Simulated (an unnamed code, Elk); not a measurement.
# Zr: computed DOS

```xyz
1
Lattice="-1.7908 1.7908 1.7908 1.7908 -1.7908 1.7908 1.7908 1.7908 -1.7908" Properties=species:S:1:pos:R:3 pbc="T T T"
Zr    0.0000    0.0000    0.0000
```

The cell is the one relaxed in the Materials Project (mp-41), not relaxed further here; entries there can be hypothetical.

Level of theory: Elk 11.2.3 with local patches, DFT, PBE, all-electron APW+lo, Dirac cores, scalar-relativistic bands.

Settings: a Γ-centred 13×13×13 k mesh, Fermi–Dirac smearing of 0.0544 eV, R·Kmax = 8 on the mean sphere radius, lmax = 10, no spin polarisation; the unnamed code's LAPW agrees with Elk's plain run of this crystal in finding no gap (where the two part, Elk's levels and gaps are left out).

States per eV and cell, averaged over 0.4 eV, from -5.5 to 6.6 eV, with energies (bin centres) from the Fermi level; empty bins are left out. The partial columns, the largest 5 alone, are parts inside the muffin-tin spheres by angular momentum, or the part between the spheres (interstitial), summed over atoms of an element.

```json
{"E (eV)": "-5.4", "total": "0.01", "Zr d": "0.00", "interstitial": "0.01", "Zr p": "0.00", "Zr s": "0.00", "Zr f": "0.00"}
{"E (eV)": "-5.0", "total": "0.04", "Zr d": "0.00", "interstitial": "0.03", "Zr p": "0.00", "Zr s": "0.01", "Zr f": "0.00"}
{"E (eV)": "-4.7", "total": "0.08", "Zr d": "0.00", "interstitial": "0.05", "Zr p": "0.00", "Zr s": "0.03", "Zr f": "0.00"}
{"E (eV)": "-4.3", "total": "0.12", "Zr d": "0.00", "interstitial": "0.08", "Zr p": "0.00", "Zr s": "0.03", "Zr f": "0.00"}
{"E (eV)": "-3.9", "total": "0.16", "Zr d": "0.00", "interstitial": "0.10", "Zr p": "0.01", "Zr s": "0.04", "Zr f": "0.00"}
{"E (eV)": "-3.5", "total": "0.21", "Zr d": "0.01", "interstitial": "0.13", "Zr p": "0.01", "Zr s": "0.05", "Zr f": "0.00"}
{"E (eV)": "-3.1", "total": "0.33", "Zr d": "0.04", "interstitial": "0.20", "Zr p": "0.02", "Zr s": "0.07", "Zr f": "0.00"}
{"E (eV)": "-2.7", "total": "0.70", "Zr d": "0.18", "interstitial": "0.38", "Zr p": "0.03", "Zr s": "0.11", "Zr f": "0.00"}
{"E (eV)": "-2.3", "total": "1.08", "Zr d": "0.36", "interstitial": "0.55", "Zr p": "0.04", "Zr s": "0.12", "Zr f": "0.00"}
{"E (eV)": "-2.0", "total": "1.41", "Zr d": "0.56", "interstitial": "0.69", "Zr p": "0.06", "Zr s": "0.10", "Zr f": "0.00"}
{"E (eV)": "-1.6", "total": "1.14", "Zr d": "0.50", "interstitial": "0.54", "Zr p": "0.05", "Zr s": "0.06", "Zr f": "0.00"}
{"E (eV)": "-1.2", "total": "0.58", "Zr d": "0.27", "interstitial": "0.26", "Zr p": "0.03", "Zr s": "0.01", "Zr f": "0.00"}
{"E (eV)": "-0.8", "total": "1.49", "Zr d": "0.83", "interstitial": "0.59", "Zr p": "0.07", "Zr s": "0.00", "Zr f": "0.01"}
{"E (eV)": "-0.4", "total": "2.03", "Zr d": "1.15", "interstitial": "0.78", "Zr p": "0.09", "Zr s": "0.01", "Zr f": "0.01"}
{"E (eV)": "0.0", "total": "1.82", "Zr d": "0.95", "interstitial": "0.73", "Zr p": "0.13", "Zr s": "0.01", "Zr f": "0.01"}
{"E (eV)": "0.4", "total": "2.00", "Zr d": "1.04", "interstitial": "0.78", "Zr p": "0.15", "Zr s": "0.02", "Zr f": "0.01"}
{"E (eV)": "0.7", "total": "1.28", "Zr d": "0.70", "interstitial": "0.47", "Zr p": "0.09", "Zr s": "0.01", "Zr f": "0.01"}
{"E (eV)": "1.1", "total": "0.56", "Zr d": "0.30", "interstitial": "0.21", "Zr p": "0.04", "Zr s": "0.00", "Zr f": "0.01"}
{"E (eV)": "1.5", "total": "0.31", "Zr d": "0.19", "interstitial": "0.09", "Zr p": "0.01", "Zr s": "0.00", "Zr f": "0.00"}
{"E (eV)": "1.9", "total": "0.45", "Zr d": "0.31", "interstitial": "0.12", "Zr p": "0.01", "Zr s": "0.00", "Zr f": "0.01"}
{"E (eV)": "2.3", "total": "0.81", "Zr d": "0.56", "interstitial": "0.21", "Zr p": "0.02", "Zr s": "0.01", "Zr f": "0.01"}
{"E (eV)": "2.7", "total": "1.12", "Zr d": "0.79", "interstitial": "0.27", "Zr p": "0.02", "Zr s": "0.01", "Zr f": "0.02"}
{"E (eV)": "3.1", "total": "1.33", "Zr d": "0.99", "interstitial": "0.29", "Zr p": "0.02", "Zr s": "0.01", "Zr f": "0.02"}
{"E (eV)": "3.4", "total": "1.48", "Zr d": "1.15", "interstitial": "0.29", "Zr p": "0.02", "Zr s": "0.01", "Zr f": "0.01"}
{"E (eV)": "3.8", "total": "1.52", "Zr d": "1.23", "interstitial": "0.26", "Zr p": "0.02", "Zr s": "0.01", "Zr f": "0.01"}
{"E (eV)": "4.2", "total": "2.28", "Zr d": "1.89", "interstitial": "0.34", "Zr p": "0.02", "Zr s": "0.02", "Zr f": "0.01"}
{"E (eV)": "4.6", "total": "1.79", "Zr d": "1.42", "interstitial": "0.29", "Zr p": "0.04", "Zr s": "0.03", "Zr f": "0.01"}
{"E (eV)": "5.0", "total": "0.93", "Zr d": "0.68", "interstitial": "0.18", "Zr p": "0.04", "Zr s": "0.02", "Zr f": "0.01"}
{"E (eV)": "5.4", "total": "0.68", "Zr d": "0.50", "interstitial": "0.13", "Zr p": "0.03", "Zr s": "0.01", "Zr f": "0.01"}
{"E (eV)": "5.8", "total": "0.48", "Zr d": "0.35", "interstitial": "0.09", "Zr p": "0.03", "Zr s": "0.01", "Zr f": "0.00"}
{"E (eV)": "6.1", "total": "0.46", "Zr d": "0.33", "interstitial": "0.09", "Zr p": "0.03", "Zr s": "0.01", "Zr f": "0.00"}
{"E (eV)": "6.5", "total": "0.51", "Zr d": "0.35", "interstitial": "0.10", "Zr p": "0.04", "Zr s": "0.01", "Zr f": "0.00"}
```

Q: Which of the resolved shells contributes most within 0.3 eV of the Fermi level?

A: Zr d, with 52 % of all states there; Zr p follows with 7 %.

Q: Where is the centre of the filled Zr d states between -15 eV and the top of the filled states?

A: -1.13 eV from the Fermi level.

Wall times: unnamed code, 8.7 s on one thread of Arm Neoverse V1. The hosts were shared, so the times are rough. The unnamed code was a development build.
